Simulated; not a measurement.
## K3AlH6 — K-41 NMR of the central transition

Cell: a computed structure from the Materials Project (it need not be an observed phase), taken as it stands.

Space group P2_1/c (No. 14); a = 5.9751, b = 6.0124, c = 10.3266 Å, β = 124.79°.

```csv
site,Wyckoff,site symmetry,x,y,z
K1,2d,-1,0.5000,0.5000,0.0000
K3,4e,1,0.2429,0.0283,0.7491
Al,2a,-1,0.0000,0.5000,0.5000
H9,4e,1,0.1312,0.2618,0.4642
H13,4e,1,0.7926,0.1711,0.0291
H17,4e,1,0.2620,0.0195,0.2030
```

One atom of each set is listed.

Method: Kohn–Sham DFT, PBE, plane waves and PAW, scalar-relativistic, 420 eV cutoff, Γ-centred 6×5×4 k-points, Fermi–Dirac smearing 0.02 eV.

K-41 has I = 3/2 and Q = 73.40 mb (Pyykkö 2018); at 7.05 T its Larmor frequency is ν₀ = 7.7 MHz. Only the quadrupole interaction is simulated: positions count from each site's isotropic chemical shift, and J coupling is left out, as are shift anisotropy and dipolar coupling, which fast spinning averages.

Simulated pattern of one K site (fast magic-angle spinning, Gaussian broadening 0.7 kHz):

offset (kHz), height and a bar:
```
   -12.84          0 
   -12.25          4 #
   -11.67         11 ###
   -11.08         18 #####
   -10.50         21 ######
    -9.91         23 #######
    -9.32         25 #######
    -8.74         27 ########
    -8.15         29 #########
    -7.57         34 ##########
    -6.98         54 ################
    -6.40         97 #############################
    -5.81        100 ##############################
    -5.22         93 ############################
    -4.64         71 #####################
    -4.05         57 #################
    -3.47         49 ###############
    -2.88         44 #############
    -2.29         40 ############
    -1.71         37 ###########
    -1.12         34 ##########
    -0.54         30 #########
     0.05         12 ####
     0.63          1
```

Task: Which |C_Q| and η does the pattern imply?

Result: The pattern spans 12.2 kHz before broadening and its centre of gravity is at -5.41 kHz, which fixes P_Q; the places of the horns and steps fix η. That gives P_Q = 1.29 MHz, |C_Q| = 1.16 MHz and η = 0.84, the values that the calculation gives site K3 (8 H at 2.70–3.01 Å). The other sites have |C_Q| = 0.333 MHz. The sign of C_Q can't be read from the pattern.

The run took 25 s of wall time (25 s of CPU time) and 0.84 GiB at its peak, on 1 thread of Intel Xeon 6975P-C (Granite Rapids) (x86_64; 32 cores open to the job, memory cap 2.5 GiB, no GPU), a shared host with a load of 0.3 a core.
